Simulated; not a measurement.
# Mg2Ge: single point with PBE

Mg2Ge:

```
Ge Mg
1.0
     0.00000    3.18900    3.18900
     3.18900    0.00000    3.18900
     3.18900    3.18900    0.00000
Ge Mg
1 2
Direct
  0.00000 0.00000 0.00000
  0.75000 0.75000 0.75000
  0.25000 0.25000 0.25000
```

```yaml
Program: an electronic-structure code
Task: single point
Functional: PBE
Potentials_or_basis: built-in PAW
Cutoff: "420 eV (not typed: the program's choice for these potentials)"
k_mesh: 7 × 7 × 7
Occupations: fermi-dirac, width 0.05 eV
Spin: no spin polarisation
```

| Quantity | Value |
| --- | --- |
| Pressure | 1.0 GPa |
| Band gap on the k mesh | 0.28 eV, indirect (least direct gap 1.06 eV) |

Levels at points of the mesh, in eV from the valence-band top:
| k point | band 15 | band 16 | band 17 | band 18 | band 19 | band 20 |
| --- | --- | --- | --- | --- | --- | --- |
| (0.00, 0.00, 0.00) | 0.00 | 0.00 | 0.00 | 1.06 | 2.83 | 2.83 |

Run time: 0.94 s on 2 threads of Arm Neoverse V1, on a shared host, peak memory 0.31 GiB.

Caveat: odd divisions of the mesh miss points on the zone boundary, where band edges often lie, so the gap on the mesh can be too wide. A k mesh can miss the band edges.
